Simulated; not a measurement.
# Si: pressure up to the limit of the methods

Aim: compress Si (diamond type) step by step, far beyond the usual range, and follow pressure and electronic structure. Methods of the runs shown: PAW. Its runs: cell relaxed at zero pressure (PAW); volume scaled by 1 (PAW); volume scaled by 0.88 (PAW); volume scaled by 0.78 (PAW); volume scaled by 0.68 (PAW); volume scaled by 0.58 (PAW); volume scaled by 0.5 (PAW); volume scaled by 0.43 (PAW and PAW (level accurate)).

Program: an electronic-structure code. Level of theory: DFT PBE, with the methods named in each step. These are calculated values, not measurements.

**1. The starting structure**

Symmetry: Fd-3m, No. 227, cubic system. The conventional cell has a = 5.429 Å, b = 5.429 Å, c = 5.429 Å, α = 90.00°, β = 90.00°, γ = 90.00°. Si (site symmetry -43m) is surrounded by 4 Si at 2.35 Å.

Structure file:

```cif
data_structure
_symmetry_space_group_name_H-M 'P 1'
_symmetry_Int_Tables_number 1
_cell_length_a 3.8388
_cell_length_b 3.8388
_cell_length_c 3.8388
_cell_angle_alpha 60.000
_cell_angle_beta 60.000
_cell_angle_gamma 60.000
_cell_volume 40.00
loop_
_atom_site_label
_atom_site_type_symbol
_atom_site_fract_x
_atom_site_fract_y
_atom_site_fract_z
_atom_site_occupancy
Si1 Si 0.87500 0.87500 0.87500 1
Si2 Si 0.12500 0.12500 0.12500 1
```

Whether this phase is the stable one at these pressures isn't tested.

Atoms are numbered in the order of the input: Si1, Si2.

**2. Cell relaxed at zero pressure, PAW**

Contents of input.yaml:

```yaml
crystal:
  lattice:
    - [0.0, 2.7144176166, 2.7144176166]
    - [2.7144176166, 0.0, 2.7144176166]
    - [2.7144176166, 2.7144176166, 0.0]
  atoms:
    - { symbol: Si, position: [-0.125, -0.125, -0.125] }
    - { symbol: Si, position: [0.125, 0.125, 0.125] }
kpoints:
  mp_grid: { grid: [12, 12, 12] }
scf:
  occupations: { method: fermi_dirac, width: 0.08 }
hamiltonian:
  xc: pbe
  pseudopotentials: { kind: paw }
output:
  forces: true
  stress: true
relax:
  f_tol: 0.005
  max_steps: 40
  cell: {}
```

Launch:

```console
$ dft run input.yaml --threads 1 --pin off --max-ram 2048MiB --backend cpu --events-out ev --progress --plain --runs-dir out
```

Further steps of the session: Volume scaled by 1, PAW; Volume scaled by 0.88, PAW; Volume scaled by 0.78, PAW; Volume scaled by 0.68, PAW; Volume scaled by 0.58, PAW; Volume scaled by 0.5, PAW; Volume scaled by 0.43, PAW; Volume scaled by 0.43, PAW (level accurate).

Q: Predict the outcome of this session. Wanted: PAW pressure at 0.43 of the volume; PAW; fitted bulk modulus at zero pressure.

As calculated:

```
                                           quantity      value
                 PAW pressure at 0.43 of the volume  371.0 GPa
PAW (level accurate) pressure at 0.43 of the volume  370.0 GPa
         fitted bulk modulus at zero pressure (PAW)     95 GPa
                            its pressure derivative       3.73
```

**Reading.** At 0.43 of the starting volume PAW gives 371 GPa. One third-order Birch-Murnaghan curve follows these points (B₀ = 95 GPa, B′ = 3.73, misfit at most 1.09 GPa). A fit over so wide a range leans to the high pressures, so B₀ can be off by several per cent. The gap goes from 0.61 to none: pressure closes it at this level, in a cell held to this structure, which the real crystal may leave first. No all-electron run checks these rows here, and frozen cores can fail under such compression. The ions are at rest, and the electrons smeared by 0.08 eV.

**Sources of the measured values.**

Silicon, diamond-cubic phase (Si-I, Fd-3m): measured properties

Q: What are the lattice dimensions?
A: X-ray diffraction at room temperature on 99.999% pure silicon compressed in helium gives a zero-pressure volume of 20.021 ± 0.001 Å³ per atom from a Vinet fit [2]. A Birch–Murnaghan fit to the same data gives about 0.01 Å³ less [2], so the choice of equation outweighs the quoted error. EXAFS on a reference crystal gives a Si–Si distance of 2.355 ± 0.003 Å [8]. A static calculation omits zero-point expansion, which enlarges the volume by roughly 0.5%; thermal expansion up to room temperature adds much less.

Q: How stiff is the crystal?
A: Phonon imaging of an undoped [100] platelet at ambient conditions gives C₁₁ = 165.7, C₁₂ = 63.9 and C₄₄ = 79.5 GPa, from a fit that leaves out the undetected fast transverse mode [6]. At 7.75 GPa the constants are 196.9, 104 and 80 GPa [6]. The ambient set implies a bulk modulus near 98 GPa, the usual value. The Vinet fit gives 101.5 ± 0.3 GPa with a pressure derivative of 3.43 ± 0.05 [2]; this derivative is unusually low (about 4.2 is usual), and since the two parameters are correlated, they are best used together. For the third-order combination C₁₁₁ + 2C₁₁₂, phonon imaging gives −1860 GPa, beside −1854 and −1729 GPa quoted from earlier experiments [6].

Q: What is the band gap?
A: The indirect optical gap is 1.1230 ± 0.0023 eV at 293 K, measured by transmittance on a non-irradiated, high-resistivity phosphorus-doped crystal [1]. It is the intercept of a straight line fitted to the square root of the absorption coefficient between 1.2 and 1.3 eV [1], so it still contains phonon and exciton energies. Electron–phonon coupling places the gap below that of a static lattice: zero-point motion lowers it by roughly 0.06 eV, and warming to room temperature by roughly another 0.05 eV.

Q: What other spectroscopic values are there?
A: Second-derivative ellipsometry at room temperature places the E₁ and E₂ critical points at 3.4 and 4.3 eV; the silicon wafer lay under a suboxide layer, and the source assigns both features to the wafer [4]. The refractive index, derived from reflectance, is 3.476 ± 0.014 at 1543 nm and 3.441 ± 0.025 at 2140 nm [3]. At 2504 and 3011 nm it is 3.31 and 3.30, each ± 0.16 [3]; this apparent drop lies within the error and should not be read as dispersion. The Raman line of a silicon substrate beneath ReS₂ lies at 520.7 cm⁻¹ at room temperature [5]. In photoemission from clean p-type Si(100), the Si 2p level lies 98.90 ± 0.05 eV below the valence-band edge, which was found by linear extrapolation [7].

Q: Up to what pressure does this phase persist?
A: On compression in helium at room temperature, diffraction peaks of the β-tin and Imma phases appear at 13.1 GPa, alongside those of the diamond phase [2]. This is an onset on loading, and the equilibrium transition pressure may be lower.

Sources

[1] "Influence of radiation damage on the absorption of near-infrared light in silicon" (2019, arXiv:1905.03874)
[2] "Quasi-hydrostatic equation of state of silicon up to 1 megabar at ambient temperature" (2019, doi:10.1038/s41598-019-51931-1)
[3] "Tunable Optical Coherence Tomography in the Infrared Range Using Visible Photons" (2017, arXiv:1710.02343)
[4] "Investigation of physical and electrical properties of a suboxide layer at Si/Si-hexafluoride interface" (2024, doi:10.1038/s41598-024-63377-1)
[5] "Raman vibrational spectra of bulk to monolayer ReS2 with lower symmetry" (2015, arXiv:1502.02835)
[6] "Equation of State, Stability, Anisotropy and Nonlinear Elasticity of Diamond-Cubic (ZB) Silicon by Phonon Imaging at High Pressure" (2010, arXiv:1007.2730)
[7] "Effects of Annealing Ambient on the Characteristics of LaAlO3 Films Grown by Atomic Layer Deposition" (2017, doi:10.1186/s11671-017-1889-z)
[8] "High resolution scanning tunnelling microscopy and extended x-ray-absorption fine structure study of the (533) silicide structure on Cu(001)" (2013, arXiv:1308.2076)

Cost: 9 timed runs behind this (inputs of 2 atoms) took 0.98 to 3.2 s of wall time each (median 1.1 s), on one thread of Intel Xeon Platinum 8488C (Sapphire Rapids). The hosts were shared, and the program was a development build.
